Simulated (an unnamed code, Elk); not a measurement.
**As: computed DOS**

```xyz
2
Lattice="1.8774 1.0839 3.7043 -1.8774 1.0839 3.7043 0.0000 -2.1678 3.7043" Properties=species:S:1:pos:R:3 pbc="T T T"
As    0.0000    0.0000    2.4941
As    0.0000    0.0000    8.6189
```

Structure from Materials Project entry mp-11 (possibly hypothetical), not relaxed further.

These are results of DFT, PBE, all-electron APW+lo, Dirac cores, scalar-relativistic bands in Elk 11.2.3 with local patches, not measurements.

The runs use a Γ-centred 11×11×11 k mesh, Fermi–Dirac smearing of 0.0272 eV, R·Kmax = 8 on the mean sphere radius, lmax = 10, no spin polarisation; the unnamed code's LAPW agrees with Elk's plain run of this crystal in finding no gap (where the two part, Elk's levels and gaps are left out).

States per eV and cell, averaged over 0.4 eV, from -5.9 to 3.9 eV, with energies (bin centres) from the Fermi level; empty bins are left out. The partial columns, the largest 3 alone, are parts inside the muffin-tin spheres by angular momentum, or the part between the spheres (interstitial), summed over atoms of an element.

```
E (eV)  total  interstitial  As p  As s
  -5.8   0.71          0.41  0.27  0.02
  -5.4   0.95          0.54  0.38  0.03
  -5.0   0.84          0.46  0.34  0.02
  -4.7   0.96          0.52  0.41  0.03
  -4.3   1.24          0.65  0.54  0.04
  -3.9   1.52          0.77  0.68  0.04
  -3.5   1.60          0.78  0.73  0.05
  -3.1   1.61          0.77  0.76  0.06
  -2.7   1.41          0.66  0.67  0.06
  -2.3   1.27          0.58  0.61  0.06
  -2.0   1.12          0.50  0.54  0.06
  -1.6   0.78          0.35  0.36  0.06
  -1.2   0.63          0.27  0.29  0.06
  -0.8   0.45          0.19  0.20  0.05
  -0.4   0.30          0.13  0.13  0.04
   0.0   0.17          0.08  0.06  0.02
   0.4   0.30          0.16  0.10  0.03
   0.7   0.88          0.44  0.32  0.08
   1.1   1.54          0.75  0.60  0.13
   1.5   1.71          0.84  0.67  0.11
   1.9   1.83          0.91  0.73  0.08
   2.3   1.56          0.74  0.67  0.06
   2.7   1.26          0.57  0.59  0.04
   3.1   1.33          0.58  0.64  0.03
   3.4   1.34          0.59  0.65  0.03
   3.8   1.23          0.54  0.60  0.03
```

**Question.** Which of the resolved shells contributes most within 0.3 eV of the Fermi level?

**Answer.** As p, with 35 % of all states there; As s follows with 12 %.

Wall time of the runs with 2 atoms in the input: unnamed code, 59 s on one thread of Arm Neoverse V2. Some hosts were shared, so the times are rough. The unnamed code was a development build.
